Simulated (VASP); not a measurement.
# H4NF (P6_3mc) in VASP: single point with PBE

Aim: the single point of H4NF with PBE.

All numbers are computed with VASP 6.6.1; they aren't measurements. Logs are shortened: lines on timing, memory, paths and dates and some standing lists are left out, and cuts for length are marked.

**1. The undisturbed crystal**

It takes space group P6_3mc (No. 186, hexagonal). The conventional cell has a = 4.436 Å, b = 4.436 Å, c = 7.158 Å, α = 90.00°, β = 90.00°, γ = 120.00°. H (site symmetry 3m) is surrounded by 1 N at 1.02 Å. Around H (site symmetry m) lie 1 N at 1.02 Å. N (site symmetry 3m) has 4 H at 1.02 Å as nearest neighbours. F (site symmetry 3m) is surrounded by 4 H at 1.65 to 1.70 Å.

**2. Single point, PBE (ions relaxed at fixed cell)**

File INCAR:

```
SYSTEM = H4NF
  PREC = Accurate
  ENCUT = 520
  EDIFF = 1E-6
  ISMEAR = -1
  SIGMA = 0.02
  LREAL = .False.
  LASPH = .True.
  NELM = 100
  ALGO = Normal
  ISIF = 2
  LWAVE = .False.
  LCHARG = .False.
  GGA = PE
  NBANDS = 28
```

File KPOINTS:

```
Automatic mesh
0
Gamma
  5 5 3
  0 0 0
```

File POSCAR:

```
H4NF
1.0
    4.4360000000      0.0000000000      0.0000000000
   -2.2180000000      3.8416886912      0.0000000000
    0.0000000000      0.0000000000      7.1580000000
H N F
8 2 2
Direct
    0.3333333333      0.6666666667      0.2273010890
    0.6666666667      0.3333333333      0.7273010890
    0.4623077931      0.5376922069      0.4230887835
    0.9246155861      0.4623077931      0.9230887835
    0.4623077931      0.9246155861      0.4230887835
    0.5376922069      0.4623077931      0.9230887835
    0.0753844139      0.5376922069      0.4230887835
    0.5376922069      0.0753844139      0.9230887835
    0.3333333333      0.6666666667      0.3743216254
    0.6666666667      0.3333333333      0.8743216254
    0.3333333333      0.6666666667     -0.0023890650
    0.6666666667      0.3333333333      0.4976109350
```

Potentials or basis: VASP PAW PBE potentials, release 64 (H, N, F).

The run is started by

```console
$ cat potpaw_PBE.64/H/POTCAR potpaw_PBE.64/N/POTCAR potpaw_PBE.64/F/POTCAR > POTCAR
$ mpirun -np 1 vasp_std > vasp.out
```

OUTCAR:

```text
SYSTEM = H4NF
   PREC = Accurate
   ENCUT = 520
   EDIFF = 1E-6
   ISMEAR = -1
   LREAL = .False.
   LASPH = .True.
   NELM = 100
   ISIF = 2
   GGA = PE

 ion  position               nearest neighbor table
   1  0.333  0.667  0.227-   9 1.05
   2  0.667  0.333  0.727-  10 1.05
   3  0.462  0.538  0.423-   9 1.05
   4  0.925  0.462  0.923-  10 1.05
   5  0.462  0.925  0.423-   9 1.05
   6  0.538  0.462  0.923-  10 1.05
   7  0.075  0.538  0.423-   9 1.05
   8  0.538  0.075  0.923-  10 1.05
   9  0.333  0.667  0.374-   7 1.05   5 1.05   3 1.05   1 1.05
  10  0.667  0.333  0.874-   4 1.05   8 1.05   6 1.05   2 1.05
  11  0.333  0.667  0.998-
  12  0.667  0.333  0.498-

  LATTYP: Found a hexagonal cell.
 ALAT       =     4.4360000000
 C/A-ratio  =     1.6136158702

  Lattice vectors:

 A1 = (   4.4360000000,   0.0000000000,   0.0000000000)
 A2 = (  -2.2180000000,   3.8416886912,   0.0000000000)
 A3 = (   0.0000000000,   0.0000000000,   7.1580000000)

Analysis of symmetry for initial positions (statically):
=====================================================================
 Subroutine PRICEL returns:
 Original cell was already a primitive cell.

 Routine SETGRP: Setting up the symmetry group for a
 hexagonal supercell.

 Subroutine GETGRP returns: Found 12 space group operations
 (whereof  6 operations were pure point group operations)
 out of a pool of 24 trial point group operations.

The static configuration has the point symmetry C_3v.
 The point group associated with its full space group is C_6v.

Analysis of symmetry for dynamics (positions and initial velocities):
=====================================================================
 Subroutine PRICEL returns:
 Original cell was already a primitive cell.

 Routine SETGRP: Setting up the symmetry group for a
 hexagonal supercell.

 Subroutine GETGRP returns: Found 12 space group operations
 (whereof  6 operations were pure point group operations)
 out of a pool of 24 trial point group operations.

The dynamic configuration has the point symmetry C_3v.
 The point group associated with its full space group is C_6v.

 Subroutine INISYM returns: Found 12 space group operations
 (whereof  6 operations are pure point group operations),
 and found     1 'primitive' translations

----------------------------------------------------------------------------------------

                                     Primitive cell

  volume of cell :     121.9847

  direct lattice vectors                    reciprocal lattice vectors
     4.436000000  0.000000000  0.000000000     0.225428314  0.130151098  0.000000000
    -2.218000000  3.841688691  0.000000000     0.000000000  0.260302195  0.000000000
     0.000000000  0.000000000  7.158000000     0.000000000  0.000000000  0.139703828

  length of vectors
     4.436000000  4.436000000  7.158000000     0.260302195  0.260302195  0.139703828

  position of ions in fractional coordinates (direct lattice)
     0.333333333  0.666666667  0.227301089
     0.666666667  0.333333333  0.727301089
     0.462307793  0.537692207  0.423088783
     0.924615586  0.462307793  0.923088783
     0.462307793  0.924615586  0.423088783
     0.537692207  0.462307793  0.923088783
     0.075384414  0.537692207  0.423088783
     0.537692207  0.075384414  0.923088783
     0.333333333  0.666666667  0.374321625
     0.666666667  0.333333333  0.874321625
     0.333333333  0.666666667  0.997610935
     0.666666667  0.333333333  0.497610935

  ion indices of the primitive-cell ions
   primitive index   ion index
                 1           1
                 2           2
                 3           3
                 4           4
                 5           5
                 6           6
                 7           7
                 8           8
                 9           9
                10          10
                11          11
                12          12

----------------------------------------------------------------------------------------

 KPOINTS: Automatic mesh

Automatic generation of k-mesh.
 Grid dimensions read from file:
 generate k-points for:    5    5    3

 Generating k-lattice:

  Cartesian coordinates                     Fractional coordinates (reciprocal lattice)
     0.045085663  0.026030220  0.000000000     0.200000000  0.000000000  0.000000000
     0.000000000  0.052060439  0.000000000     0.000000000  0.200000000  0.000000000
     0.000000000  0.000000000  0.046567943     0.000000000  0.000000000  0.333333333

  Length of vectors
     0.052060439  0.052060439  0.046567943

  Shift w.r.t. Gamma in fractional coordinates (k-lattice)
     0.000000000  0.000000000  0.000000000

 Subroutine IBZKPT returns following result:
 ===========================================

 Found     10 irreducible k-points:

 Following reciprocal coordinates:
            Coordinates               Weight
  0.000000  0.000000  0.000000      1.000000
  0.200000  0.000000  0.000000      6.000000
  0.400000  0.000000  0.000000      6.000000
  0.200000  0.200000  0.000000      6.000000
  0.400000  0.200000  0.000000      6.000000
  0.000000  0.000000  0.333333      2.000000
  0.200000  0.000000  0.333333     12.000000
  0.400000  0.000000  0.333333     12.000000
  0.200000  0.200000  0.333333     12.000000
  0.400000  0.200000  0.333333     12.000000
   k-points           NKPTS =     10   k-points in BZ     NKDIM =     10   number of bands    NBANDS=     28
   number of dos      NEDOS =    301   number of ions     NIONS =     12
   total plane-waves  NPLWV =  69984
   dimension x,y,z NGX =    36 NGY =   36 NGZ =   54
   dimension x,y,z NGXF=    72 NGYF=   72 NGZF=  108
   ions per type =               8   2   2
   NGX,Y,Z   is equivalent  to a cutoff of  13.49, 13.49, 12.54 a.u.
   NGXF,Y,Z  is equivalent  to a cutoff of  26.98, 26.98, 25.08 a.u.
 SYSTEM =  H4NF
   PREC   = accura    normal or accurate (medium, high low for compatibility)
   ISTART =      0    job   : 0-new  1-cont  2-samecut
   ICHARG =      2    charge: 1-file 2-atom 10-const
   ISPIN  =      1    spin polarized calculation?
   LNONCOLLINEAR =      F non collinear calculations
   LSORBIT =      F    spin-orbit coupling
   LASPH  =      T    aspherical Exc in radial PAW
   ENCUT  =  520.0 eV  38.22 Ry    6.18 a.u.   8.25  8.25 13.31*2*pi/ulx,y,z
   NELM   =    100;   NELMIN=  2; NELMDL= -5     # of ELM steps
   EDIFF  = 0.1E-05   stopping-criterion for ELM
   LREAL  =      F    real-space projection
   EDIFFG = 0.1E-04   stopping-criterion for IOM
   NSW    =      0    number of steps for IOM
   IBRION =     -1    ionic relax: 0-MD 1-quasi-New 2-CG
   NFREE  =      0    steps in history (QN), initial steepest desc. (CG)
   ISIF   =      2    stress and relaxation
   ISYM   =      2    0-nonsym 1-usesym 2-fastsym
   POTIM  = 0.5000    time-step for ionic-motion
   TEBEG  =    0.0;   TEEND  =   0.0 temperature during run
   PSTRESS=    0.0 pullay stress
   NELECT =      32.0000    total number of electrons
   NUPDOWN=      -1.0000    fix difference up-down
   EMIN   =  10.00;   EMAX   =-10.00  energy-range for DOS
   EFERMI =   0.00;   METHOD = LEGACY
   ISMEAR =    -1;   SIGMA  =   0.02  broadening in eV -4-tet -1-fermi 0-gaus
   EFERMI_NEDOS =   21; number of points for ismear=-14 and -15
   IALGO  =     38    algorithm
   IMIX   =      4    mixing-type and parameters
     AMIX     =   0.40;   BMIX     =  1.00
     AMIX_MAG =   1.60;   BMIX_MAG =  1.00
  volume/ion in A,a.u.               =      10.17        68.60
  Fermi-wavevector in a.u.,A,eV,Ry     =   1.047988  1.980410 14.942994  1.098279
  Thomas-Fermi vector in A             =   2.182891
   LORBIT       =      0    0 simple, 1 ext, 2 COOP (PROOUT), +10 PAW based schemes
   GGA     = PE    functional components
   LHFCALC =     F    Hartree Fock is set to
   AEXX    =    0.0000 exact exchange contribution
   IVDW    =     0    specifies the selected vdW correction
   LEPSILON=     F    determine dielectric tensor
   LRPA    =     F    only Hartree local field effects (RPA)
 non-spin polarized calculation
  energy-cutoff  :      520.00
  volume of cell :      121.98
 maximum number of plane-waves:      3298
 NGX is ok and might be reduce to    36
   NGX = 17   NGY = 17   NGZ = 27

 number of electron      32.0000014 magnetization

 Free energy of the ion-electron system (eV)
  ---------------------------------------------------
  ext. energy  EPLUGINS =         0.00000000
  ---------------------------------------------------
  free energy    TOTEN  =       -58.62255924 eV

  energy without entropy =      -58.62255924  energy(sigma->0) =      -58.62255924

 E-fermi :  -3.7504     XC(G=0):  -6.5738

 val. band max:       -4.2315879401   @ k =   0.4000   0.2000   0.0000
 cond. band min:       1.7766702750   @ k =   0.0000   0.0000   0.0000
 fundamental gap:      6.0082582151
 Fermi energy:        -3.7504479851

 k-point     1 :       0.0000    0.0000    0.0000
  band No.  band energies     occupation
      1     -23.5380      2.00000
      2     -23.4430      2.00000
      3     -19.3830      2.00000
      4     -19.2137      2.00000
      5      -9.2115      2.00000
      6      -9.2115      2.00000
[... 20 lines left out ...]
     27       9.4713      0.00000
     28      11.1904      0.00000

 k-point     2 :       0.2000    0.0000    0.0000
  band No.  band energies     occupation
      1     -23.5098      2.00000
      2     -23.4297      2.00000
      3     -19.4072      2.00000
      4     -19.2661      2.00000
      5      -9.3764      2.00000
      6      -9.2612      2.00000
[... 240 lines left out ...]
 k-point    10 :       0.4000    0.2000    0.3333
  band No.  band energies     occupation
      1     -23.4301      2.00000
      2     -23.4200      2.00000
      3     -19.4280      2.00000
      4     -19.4104      2.00000
      5      -9.4069      2.00000
      6      -9.3150      2.00000
[... 20 lines left out ...]
     27       9.8062      0.00000
     28       9.9369      0.00000

------------------------ aborting loop because EDIFF is reached ----------------------------------------

  FORCE on cell =-STRESS in cart. coord.  units (eV):
  Direction    XX          YY          ZZ          XY          YZ          ZX
  --------------------------------------------------------------------------------------
  -------------------------------------------------------------------------------------
  Total        0.2343782      0.2343782      0.3005446      0.0000000      0.0000000      0.0000000
  in kB        3.0783811      3.0783811      3.9474272      0.0000000      0.0000000      0.0000000
  external PRESSURE =       3.3680631 kB  Pullay stress =       0.0000000 kB

 VOLUME and BASIS-vectors are now :
 -----------------------------------------------------------------------------
  energy-cutoff  :      520.00
  volume of cell :      121.98
      direct lattice vectors                 reciprocal lattice vectors
     4.436000000  0.000000000  0.000000000     0.225428314  0.130151098  0.000000000
    -2.218000000  3.841688691  0.000000000     0.000000000  0.260302195  0.000000000
     0.000000000  0.000000000  7.158000000     0.000000000  0.000000000  0.139703828

 POSITION                                       TOTAL-FORCE (eV/Angst)
 -----------------------------------------------------------------------------------
     -0.00000      2.56113      1.62702         0.000000      0.000000      0.025100
      2.21800      1.28056      5.20602         0.000000      0.000000      0.025100
      0.85820      2.06565      3.02847        -0.001344      0.000776     -0.004295
      3.07620      1.77604      6.60747        -0.001344     -0.000776     -0.004295
      0.00000      3.55209      3.02847         0.000000     -0.001551     -0.004295
      1.35980      1.77604      6.60747         0.001344     -0.000776     -0.004295
     -0.85820      2.06565      3.02847         0.001344      0.000776     -0.004295
      2.21800      0.28960      6.60747         0.000000      0.001551     -0.004295
     -0.00000      2.56113      2.67939         0.000000      0.000000      0.002047
      2.21800      1.28056      6.25839         0.000000      0.000000      0.002047
     -0.00000      2.56113      7.14090         0.000000      0.000000     -0.014264
      2.21800      1.28056      3.56190         0.000000      0.000000     -0.014264
 -----------------------------------------------------------------------------------
    total drift:                                0.000000      0.000000     -0.000976

  FREE ENERGIE OF THE ION-ELECTRON SYSTEM (eV)
  ---------------------------------------------------
  free  energy   TOTEN  =       -58.6225592393 eV

  energy  without entropy=      -58.6225592393  energy(sigma->0) =      -58.62255924
```

Run time: 72 s. Hardware: 1 thread of AMD EPYC 7R43 (Zen 3), shared host; peak memory 0.19 GiB.

Results:

```yaml
Free_energy: -58.6226 eV
Pressure: 0.3 GPa
Largest_force: 0.025 eV/Å
Band_gap_on_the_k_mesh: 6.01 eV, indirect (least direct gap 6.25 eV)
```

Forces on the atoms (eV/Å):
```
H    0.000  0.000  0.025
H    0.000  0.000  0.025
H   -0.001  0.001 -0.004
H   -0.001 -0.001 -0.004
H    0.000 -0.002 -0.004
H    0.001 -0.001 -0.004
H    0.001  0.001 -0.004
H    0.000  0.002 -0.004
N    0.000  0.000  0.002
N    0.000  0.000  0.002
F    0.000  0.000 -0.014
F    0.000  0.000 -0.014
```

Levels at points of the mesh, in eV from the valence-band top:
```csv
k point,band 14,band 15,band 16,band 17,band 18,band 19
"(0.00, 0.00, 0.00)",-0.41,-0.24,-0.24,6.01,8.70,9.38
```

Caveat: an odd mesh through Γ misses points on the zone boundary, where band edges often lie.
